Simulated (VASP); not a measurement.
# Si2N3 (P1) in VASP: further runs

Runs on Si2N3. Level: PBE. Tasks: atomic charges, electron localisation function.

All numbers are computed with VASP 6.6.1; they aren't measurements. Logs are shortened: lines on timing, memory, paths and dates and some standing lists are left out, and cuts for length are marked.

## 1. The cell of the first run

The typed cell holds 10 atoms: a = 5.385 Å, b = 5.385 Å, c = 4.947 Å, α = 90.00°, β = 90.00°, γ = 61.84°.

The cell comes from a database or a generator and needn't be the stable form of this composition.

## 2. Atomic charges, PBE (atom 10 moved 0.06 Å)

INCAR reads:

```
SYSTEM = Si2N3
  PREC = Accurate
  ENCUT = 520
  EDIFF = 1E-7
  ISMEAR = 0
  SIGMA = 0.02
  LREAL = .FALSE.
  LASPH = .TRUE.
  NELM = 80
  ALGO = Normal
  ISIF = 2
  LWAVE = .FALSE.
  LCHARG = .FALSE.
  GGA = PE
  LORBIT = 10
```

KPOINTS reads:

```
regular mesh
0
G
  5 5 5
  0 0 0
```

POSCAR reads:

```
Si2N3
1.0
    4.6194980000     -2.7666430000      0.0000000000
    4.6194980000      2.7666430000      0.0000000000
    0.0000000000      0.0000000000      4.9468120000
Si N
4 6
Direct
    0.3298513600      0.0239555500      0.5071281500
    0.9752753600      0.6693795500      0.5071281500
    0.6683733600      0.9762815500      0.0071281500
    0.0229493600      0.3308575500      0.0071281500
    0.3415383600      0.1039345500      0.1671881500
    0.8952963600      0.6576925500      0.1671881500
    0.6566863600      0.8963025500      0.6671881500
    0.1029283600      0.3425445500      0.6671881500
    0.7763963600      0.2228345500      0.0253631500
    0.2307047800      0.7762170700      0.5173716700
```

Potentials or basis: VASP PAW PBE potentials, release 64 (Si, N).

The run is started by

```bash
> cat potpaw_PBE.64/Si/POTCAR potpaw_PBE.64/N/POTCAR > POTCAR
> mpirun -np 1 vasp_std > vasp.out
```

OUTCAR:

```text
SYSTEM = Si2N3
   PREC = Accurate
   ENCUT = 520
   EDIFF = 1E-7
   ISMEAR = 0
   LREAL = .FALSE.
   LASPH = .TRUE.
   NELM = 80
   ISIF = 2
   GGA = PE
   LORBIT = 10

 ion  position               nearest neighbor table
   1  0.330  0.024  0.507-  10 1.66   5 1.74   7 1.75   8 1.76   4 3.00   4 3.00   3 3.01   3 3.01
                             2 3.08   2 3.08
   2  0.975  0.669  0.507-  10 1.72   6 1.74   8 1.75   7 1.76   3 3.00   3 3.00   4 3.01   4 3.01
                             1 3.08   1 3.08
   3  0.668  0.976  0.007-   9 1.68   7 1.74   5 1.75   6 1.76   2 3.00   2 3.00   1 3.01   1 3.01
                             4 3.08   4 3.08
   4  0.023  0.331  0.007-   9 1.68   8 1.74   6 1.75   5 1.76   1 3.00   1 3.00   2 3.01   2 3.01
                             3 3.08   3 3.08
   5  0.342  0.104  0.167-   1 1.74   3 1.75   4 1.76
   6  0.895  0.658  0.167-   2 1.74   4 1.75   3 1.76
   7  0.657  0.896  0.667-   3 1.74   1 1.75   2 1.76
   8  0.103  0.343  0.667-   4 1.74   2 1.75   1 1.76
   9  0.776  0.223  0.025-   4 1.68   3 1.68
  10  0.231  0.776  0.517-   1 1.66   2 1.72

  LATTYP: Found a base centered orthorhombic cell.
 ALAT       =     5.5332860000
 B/A-ratio  =     1.6697123554
 C/A-ratio  =     0.8940098162

  Lattice vectors:

 A1 = (  -4.6194980000,  -2.7666430000,   0.0000000000)
 A2 = (   4.6194980000,  -2.7666430000,   0.0000000000)
 A3 = (   0.0000000000,   0.0000000000,   4.9468120000)

Analysis of symmetry for initial positions (statically):
=====================================================================
 Subroutine PRICEL returns:
 Original cell was already a primitive cell.

 Routine SETGRP: Setting up the symmetry group for a
 base centered orthorhombic supercell.

 Subroutine GETGRP returns: Found  1 space group operations
 (whereof  1 operations were pure point group operations)
 out of a pool of  8 trial point group operations.

The static configuration has the point symmetry C_1 .

Analysis of symmetry for dynamics (positions and initial velocities):
=====================================================================
 Subroutine PRICEL returns:
 Original cell was already a primitive cell.

 Routine SETGRP: Setting up the symmetry group for a
 base centered orthorhombic supercell.

 Subroutine GETGRP returns: Found  1 space group operations
 (whereof  1 operations were pure point group operations)
 out of a pool of  8 trial point group operations.

The dynamic configuration has the point symmetry C_1 .

 Subroutine INISYM returns: Found  1 space group operations
 (whereof  1 operations are pure point group operations),
 and found     1 'primitive' translations

----------------------------------------------------------------------------------------

                                     Primitive cell

  volume of cell :     126.4455

  direct lattice vectors                    reciprocal lattice vectors
     4.619498000 -2.766643000  0.000000000     0.108236869 -0.180724438  0.000000000
     4.619498000  2.766643000  0.000000000     0.108236869  0.180724438  0.000000000
     0.000000000  0.000000000  4.946812000     0.000000000  0.000000000  0.202150395

  length of vectors
     5.384614681  5.384614681  4.946812000     0.210657405  0.210657405  0.202150395

  position of ions in fractional coordinates (direct lattice)
     0.329851360  0.023955550  0.507128150
     0.975275360  0.669379550  0.507128150
     0.668373360  0.976281550  0.007128150
     0.022949360  0.330857550  0.007128150
     0.341538360  0.103934550  0.167188150
     0.895296360  0.657692550  0.167188150
     0.656686360  0.896302550  0.667188150
     0.102928360  0.342544550  0.667188150
     0.776396360  0.222834550  0.025363150
     0.230704780  0.776217070  0.517371670

  ion indices of the primitive-cell ions
   primitive index   ion index
                 1           1
                 2           2
                 3           3
                 4           4
                 5           5
                 6           6
                 7           7
                 8           8
                 9           9
                10          10

----------------------------------------------------------------------------------------

 KPOINTS: regular mesh

Automatic generation of k-mesh.
 Grid dimensions read from file:
 generate k-points for:    5    5    5

 Generating k-lattice:

  Cartesian coordinates                     Fractional coordinates (reciprocal lattice)
     0.021647374 -0.036144888  0.000000000     0.200000000  0.000000000  0.000000000
     0.021647374  0.036144888  0.000000000     0.000000000  0.200000000  0.000000000
     0.000000000  0.000000000  0.040430079     0.000000000  0.000000000  0.200000000

  Length of vectors
     0.042131481  0.042131481  0.040430079

  Shift w.r.t. Gamma in fractional coordinates (k-lattice)
     0.000000000  0.000000000  0.000000000

 Subroutine IBZKPT returns following result:
 ===========================================

 Found     63 irreducible k-points:

 Following reciprocal coordinates:
            Coordinates               Weight
  0.000000  0.000000  0.000000      1.000000
  0.200000  0.000000  0.000000      2.000000
 -0.000000 -0.200000  0.000000      2.000000
  0.400000  0.000000  0.000000      2.000000
 -0.000000 -0.400000  0.000000      2.000000
  0.200000  0.200000  0.000000      2.000000
[... 16 lines left out ...]
  0.200000  0.200000  0.200000      2.000000
 -0.200000 -0.200000  0.200000      2.000000
 [... further k-points ...]
   k-points           NKPTS =     63   k-points in BZ     NKDIM =     63   number of bands    NBANDS=     29
   number of dos      NEDOS =    301   number of ions     NIONS =     10
   total plane-waves  NPLWV =  64000
   dimension x,y,z NGX =    40 NGY =   40 NGZ =   40
   dimension x,y,z NGXF=    80 NGYF=   80 NGZF=   80
   ions per type =               4   6
   NGX,Y,Z   is equivalent  to a cutoff of  12.35, 12.35, 13.44 a.u.
   NGXF,Y,Z  is equivalent  to a cutoff of  24.70, 24.70, 26.89 a.u.
 SYSTEM =  Si2N3
   PREC   = accura    normal or accurate (medium, high low for compatibility)
   ISTART =      0    job   : 0-new  1-cont  2-samecut
   ICHARG =      2    charge: 1-file 2-atom 10-const
   ISPIN  =      1    spin polarized calculation?
   LNONCOLLINEAR =      F non collinear calculations
   LSORBIT =      F    spin-orbit coupling
   LASPH  =      T    aspherical Exc in radial PAW
   ENCUT  =  520.0 eV  38.22 Ry    6.18 a.u.  10.01 10.01  9.20*2*pi/ulx,y,z
   NELM   =     80;   NELMIN=  2; NELMDL= -5     # of ELM steps
   EDIFF  = 0.1E-06   stopping-criterion for ELM
   LREAL  =      F    real-space projection
   EDIFFG = 0.1E-05   stopping-criterion for IOM
   NSW    =      0    number of steps for IOM
   IBRION =     -1    ionic relax: 0-MD 1-quasi-New 2-CG
   NFREE  =      0    steps in history (QN), initial steepest desc. (CG)
   ISIF   =      2    stress and relaxation
   ISYM   =      2    0-nonsym 1-usesym 2-fastsym
   POTIM  = 0.5000    time-step for ionic-motion
   TEBEG  =    0.0;   TEEND  =   0.0 temperature during run
   PSTRESS=    0.0 pullay stress
   NELECT =      46.0000    total number of electrons
   NUPDOWN=      -1.0000    fix difference up-down
   EMIN   =  10.00;   EMAX   =-10.00  energy-range for DOS
   EFERMI =   0.00;   METHOD = LEGACY
   ISMEAR =     0;   SIGMA  =   0.02  broadening in eV -4-tet -1-fermi 0-gaus
   EFERMI_NEDOS =   21; number of points for ismear=-14 and -15
   IALGO  =     38    algorithm
   IMIX   =      4    mixing-type and parameters
     AMIX     =   0.40;   BMIX     =  1.00
     AMIX_MAG =   1.60;   BMIX_MAG =  1.00
  volume/ion in A,a.u.               =      12.64        85.33
  Fermi-wavevector in a.u.,A,eV,Ry     =   1.168673  2.208472 18.582790  1.365797
  Thomas-Fermi vector in A             =   2.305156
   LORBIT       =     10    0 simple, 1 ext, 2 COOP (PROOUT), +10 PAW based schemes
   GGA     = PE    functional components
   LHFCALC =     F    Hartree Fock is set to
   AEXX    =    0.0000 exact exchange contribution
   IVDW    =     0    specifies the selected vdW correction
   LEPSILON=     F    determine dielectric tensor
   LRPA    =     F    only Hartree local field effects (RPA)
 non-spin polarized calculation
 Gauss-broadening in eV      SIGMA  =   0.02
  energy-cutoff  :      520.00
  volume of cell :      126.45
 maximum number of plane-waves:      3425
   NGX = 21   NGY = 21   NGZ = 19

 number of electron      45.9999999 magnetization

 Free energy of the ion-electron system (eV)
  ---------------------------------------------------
  ext. energy  EPLUGINS =         0.00000000
  ---------------------------------------------------
  free energy    TOTEN  =       -77.94236519 eV

  energy without entropy =      -77.94120505  energy(sigma->0) =      -77.94178512

 E-fermi :   3.6889     XC(G=0):  -9.6056

 val. band max:        3.6820748501   @ k =  -0.4000   0.4000   0.4000
 cond. band min:       3.6928966898   @ k =   0.4000  -0.4000   0.4000
 fundamental gap:      0.0108218397
 Fermi energy:         3.6888737828

 k-point     1 :       0.0000    0.0000    0.0000
  band No.  band energies     occupation
      1     -13.7207      2.00000
      2     -11.1584      2.00000
      3     -11.1444      2.00000
      4     -10.9344      2.00000
      5      -9.9451      2.00000
      6      -9.5555      2.00000
[... 757 lines left out ...]
     28      10.6905      0.00000
     29      10.8488      0.00000

 [... further k-points ...]

------------------------ aborting loop because EDIFF is reached ----------------------------------------

  FORCE on cell =-STRESS in cart. coord.  units (eV):
  Direction    XX          YY          ZZ          XY          YZ          ZX
  --------------------------------------------------------------------------------------
  -------------------------------------------------------------------------------------
  Total       -2.9724541      0.0270144      0.6265735      0.7375525     -0.0962396     -0.0654371
  in kB      -37.6636524      0.3422967      7.9392470      9.3454504     -1.2194412     -0.8291472
  external PRESSURE =      -9.7940363 kB  Pullay stress =       0.0000000 kB

 VOLUME and BASIS-vectors are now :
 -----------------------------------------------------------------------------
  energy-cutoff  :      520.00
  volume of cell :      126.45
      direct lattice vectors                 reciprocal lattice vectors
     4.619498000 -2.766643000  0.000000000     0.108236869 -0.180724438  0.000000000
     4.619498000  2.766643000  0.000000000     0.108236869  0.180724438  0.000000000
     0.000000000  0.000000000  4.946812000     0.000000000  0.000000000  0.202150395

 POSITION                                       TOTAL-FORCE (eV/Angst)
 -----------------------------------------------------------------------------------
      1.63441     -0.84630      2.50867         0.191799      0.026002     -0.039486
      7.59748     -0.84630      2.50867         1.262700     -0.393695      0.003115
      7.59748      0.85187      0.03526         0.609980      0.163441      0.059513
      1.63441      0.85187      0.03526        -0.590834      0.177884      0.025127
      2.05786     -0.65736      0.82705         0.194978      0.017553     -0.105764
      7.17403     -0.65736      0.82705        -0.086052     -0.018912     -0.035234
      7.17403      0.66293      3.30045         0.013854     -0.063842     -0.012909
      2.05786      0.66293      3.30045         0.219968      0.066215     -0.052939
      4.61595     -1.53151      0.12547        -0.030064     -0.269031      0.020648
      4.65147      1.50924      2.55934        -1.786330      0.294386      0.137929
 -----------------------------------------------------------------------------------
    total drift:                                0.000217     -0.000194     -0.000132

  FREE ENERGIE OF THE ION-ELECTRON SYSTEM (eV)
  ---------------------------------------------------
  free  energy   TOTEN  =       -77.9423651940 eV

  energy  without entropy=      -77.9412050466  energy(sigma->0) =      -77.94178512

 total charge

# of ion       s       p       d       tot
------------------------------------------
    1        0.674   0.990   0.000   1.665
    2        0.667   0.958   0.000   1.625
    3        0.670   0.976   0.000   1.646
    4        0.670   0.975   0.000   1.646
    5        1.231   2.675   0.000   3.906
    6        1.230   2.677   0.000   3.907
    7        1.230   2.676   0.000   3.906
    8        1.229   2.679   0.000   3.908
    9        1.253   2.536   0.000   3.789
   10        1.256   2.527   0.000   3.783
--------------------------------------------------
tot         10.111  19.668   0.000  29.780
```

Wall time 5.4 min (1 thread of Intel Xeon Platinum 8488C (Sapphire Rapids), shared host); peak memory 0.33 GiB.

Results:

- Free energy: -77.9424 eV
- Pressure: -1.0 GPa
- Largest force: 1.816 eV/Å
- Band gap on the k mesh: none (metal or under the smearing width)
- Valence electrons inside the program's atomic spheres: Si 1.67, 1.62, 1.65; N 3.91, 3.79, 3.78

Forces on the atoms (eV/Å):
```
Si   0.192  0.026 -0.039
Si   1.263 -0.394  0.003
Si   0.610  0.163  0.060
Si  -0.591  0.178  0.025
N    0.195  0.018 -0.106
N   -0.086 -0.019 -0.035
N    0.014 -0.064 -0.013
N    0.220  0.066 -0.053
N   -0.030 -0.269  0.021
N   -1.786  0.294  0.138
```

Levels at points of the mesh, in eV from the Fermi level:
```
           k point  band 20  band 21  band 22  band 23  band 24  band 25  band 26  band 27
(0.00, 0.00, 0.00)    -1.36    -1.21    -0.74    -0.18     0.56     5.24     6.21     6.82
```

Caveat: forces of over 1 eV/Å show positions far from the minimum, so gaps and moduli don't describe the material at rest.

## 3. Electron localisation function, PBE (atom 10 moved 0.06 Å)

INCAR reads:

```
SYSTEM = Si2N3
  PREC = Accurate
  ENCUT = 520
  EDIFF = 1E-6
  ISMEAR = 0
  SIGMA = 0.02
  LREAL = .False.
  LASPH = .True.
  NELM = 60
  ALGO = Normal
  ISIF = 2
  LWAVE = .False.
  LCHARG = .True.
  GGA = PE
  LELF = .True.
```

KPOINTS reads:

```
regular mesh
0
Gamma
  5 5 5
  0 0 0
```

POSCAR is that of step 2.

Potentials or basis: VASP PAW PBE potentials, release 64 (Si, N).

The run is started by

```bash
> cat potpaw_PBE.64/Si/POTCAR potpaw_PBE.64/N/POTCAR > POTCAR
> mpirun -np 1 vasp_std > vasp.out
```

It took 5.3 min on 1 thread of Intel Xeon Platinum 8488C (Sapphire Rapids), shared host; peak memory 0.33 GiB.

Results (log left out):

```
Free energy            : -77.9424 eV
Pressure               : -1.0 GPa
Largest force          : 1.816 eV/Å
Band gap on the k mesh : none (metal or under the smearing width)
```

Forces in eV/Å, atoms in the order of the input:
```
Si   0.190  0.026 -0.040
Si   1.264 -0.394  0.003
Si   0.608  0.163  0.060
Si  -0.589  0.177  0.025
N    0.195  0.018 -0.106
N   -0.086 -0.019 -0.035
N    0.014 -0.064 -0.013
N    0.220  0.066 -0.053
N   -0.030 -0.268  0.020
N   -1.786  0.295  0.138
```

Stress tensor (GPa, compression positive):
```
-3.76  0.93 -0.08
 0.93  0.03 -0.12
-0.08 -0.12  0.79
```

Levels at points of the mesh, in eV from the Fermi level:
```tsv
k point	band 19	band 20	band 21	band 22	band 23	band 24	band 25	band 26	band 27	band 28
(0.00, 0.00, 0.00)	-1.41	-1.36	-1.21	-0.74	-0.18	0.56	5.24	6.21	6.82	7.36
```

Caveat: forces of over 1 eV/Å show positions far from the minimum, so gaps and moduli don't describe the material at rest.
